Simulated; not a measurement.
# ZnHg₃, space group Pm-3m: a surface slab

Computed with the DFT code, driven from Python.

At the Python prompt:
```pycon
>>> import dft as az
>>> from ase import Atoms
>>> from ase.build import surface
>>> from ase.constraints import FixAtoms
>>> import numpy as np
>>> atoms = Atoms(
...     ["Zn", "Hg", "Hg", "Hg"],
...     scaled_positions=[
...         (0.5, 0.5, 0.5),
...         (0.5, 0.0, 0.0),
...         (0.0, 0.5, 0.0),
...         (0.0, 0.0, 0.5),
...     ],
...     cell=[
...         (4.56323, 0.0, 0.0),
...         (0.0, 4.56323, 0.0),
...         (0.0, 0.0, 4.56323),
...     ],
...     pbc=True,
... )
>>> # the plane is named in the basis of this cell
>>> slab = surface(atoms, (0, 1, 0), 2, vacuum=7.0)
>>> slab.pbc = True
>>> print(slab.get_chemical_formula(), "area {:.3f} A^2, cell height {:.2f} A".format(np.linalg.norm(np.cross(slab.cell[0], slab.cell[1])), slab.cell[2, 2]))
Hg6Zn2 area 20.823 A^2, cell height 20.84 A
>>> # hold the lower half
>>> slab.set_constraint(FixAtoms(mask=slab.positions[:, 2] < slab.positions[:, 2].mean()))
>>> def prepared(structure):
...     return (
...         az.Crystal.from_ase(structure).calculation()
...         .occupations(az.OccupationsMethod.FERMI_DIRAC, width=0.15)  # smearing steadies the SCF of a metal
...         .functional(az.Functional.LDA)
...     )
...
>>> calculation = (
...     prepared(slab)
...     .kpoints(4, 4, 1)  # sampling of the Brillouin zone
...     .electric_field(axis=3, dipole_correction=True)
...     .relax(force_tolerance=0.03, max_steps=30)  # relax until the tolerances are met
... )
>>> done = calculation.run()
DeckWarning: basis.ecutwfc = 420 eV, auto-derived from the records' recommended cutoffs: set by Zn (normal level)
>>> summary = done.report
>>> sorted(key for key in summary if key.endswith("_ev"))
['energy_sigma0_ev', 'entropy_ts_ev', 'fermi_energy_ev', 'free_energy_ev', 'gap_by_band_count_ev', 'harris_foulkes_ev', 'internal_energy_ev', 'lagrangian_above_aufbau_ev', 'lagrangian_ev', 'lagrangian_sigma0_ev']
>>> {key: value for key, value in summary.items() if isinstance(value, (int, float)) and "ev" in key}
{'n_hpsi_unsolved_levels': 108, 'gap_by_band_count_ev': -0.7255637042557068, 'fermi_energy_ev': 2.727467884296275, 'harris_foulkes_ev': -87624.50225714997, 'scf_correction_max_component_ev_ang': 0.00747581765125165, 'free_energy_ev': -87624.50225709006, 'internal_energy_ev': -87624.28207513616, 'lagrangian_ev': -87624.50225709006, 'energy_sigma0_ev': -87624.3921661131, 'lagrangian_sigma0_ev': -87624.3921661131, 'lagrangian_above_aufbau_ev': -0.12750884402772372, 'entropy_ts_ev': 0.22018195390826353}
>>> [(site.symbol, site.position_frac.round(4).tolist()) for site in done.lattice.sites]
[(<Element.ZN: 'Zn'>, [0.5, 0.5, 0.4453]), (<Element.HG: 'Hg'>, [0.0, 0.5, 0.3358]), (<Element.HG: 'Hg'>, [0.0, 0.0, 0.4453]), (<Element.HG: 'Hg'>, [0.5, 0.0, 0.3358]), (<Element.ZN: 'Zn'>, [0.5, 0.5, 0.6173]), (<Element.HG: 'Hg'>, [-0.0, 0.5, 0.541]), (<Element.HG: 'Hg'>, [-0.0, 0.0, 0.6489]), (<Element.HG: 'Hg'>, [0.5, 0.0, 0.541])]
>>> print(f"slab free energy {summary['free_energy_ev']:.4f} eV, Fermi level {summary['fermi_energy_ev']:.3f} eV")
slab free energy -87624.5023 eV, Fermi level 2.727 eV
>>> face = summary["work_function"]
>>> print("work function (eV), upper and lower face:", *(round(face[k], 3) for k in ("phi_plus_ev", "phi_minus_ev") if face.get(k) is not None))
work function (eV), upper and lower face: 4.637 4.674
>>> print(f"dipole {face['dipole_moment_e_ang']:+.4f} e A")
dipole +0.0043 e A
>>> # surface energy from the bulk energy at the same settings
>>> bulk = prepared(atoms).kpoints(5, 5, 5).run().report
>>> excess = summary["free_energy_ev"] - bulk["free_energy_ev"] * len(slab) / len(atoms)
>>> area = np.linalg.norm(np.cross(slab.cell[0], slab.cell[1]))
>>> print(f"mean surface energy {excess / (2 * area) * 16.02177:.3f} J/m^2 ({1000 * excess / (2 * area):.1f} meV/A^2)")
mean surface energy 0.405 J/m^2 (25.3 meV/A^2)
>>> print("atom   z before  z after (A)")
atom   z before  z after (A)
>>> for atom, site in zip(slab, done.lattice.sites):
...     print(f"{atom.symbol:3s} {atom.z:9.3f} {site.position_ang[2]:9.3f}")
...
Zn      9.282     9.282
Hg      7.000     7.000
Hg      9.282     9.282
Hg      7.000     7.000
Zn     13.845    12.867
Hg     11.563    11.278
Hg     13.845    13.526
Hg     11.563    11.278
```

Notes:
- Total energies depend on the potentials; only differences at equal settings carry meaning. A total without «per atom» is that of the whole cell that was run.
- For a metal this k-point mesh is coarse: on a finer one energies can move by several to tens of meV an atom and pressures by half a GPa or more, differences at one mesh by less.
- The relaxation stopped at 0.017 eV/Å, so the energy gained is a lower bound and displacements are uncertain.
- Only differences from the Fermi energy are physical; the zero of the scale is a convention.
- The smearing is wide enough that free energy and stress hold a thermal part of the electrons.
- A gap by band count of zero or less means overlapping bands, a metal.
- This cell is a computed structure, which may not be the phase found in nature.
- Levels are Kohn-Sham eigenvalues on this mesh, without spin-orbit coupling.
- Warnings are shown shortened and without file and line.
- The slab is thin and cut from the structure as given; a cut can leave two unlike or polar faces, and the surface energy is then their mean. Miller indices refer to the vectors of the cell as typed, and the lattice isn't relaxed for this functional, so relaxation and surface energy can hold strain.
- Wall time of the script: 95 s on 1 thread of Arm Neoverse V1 (shared host), peak memory 0.71 GiB.

(A comment or docstring line of the script was reworded after the run, the code is as it ran.)
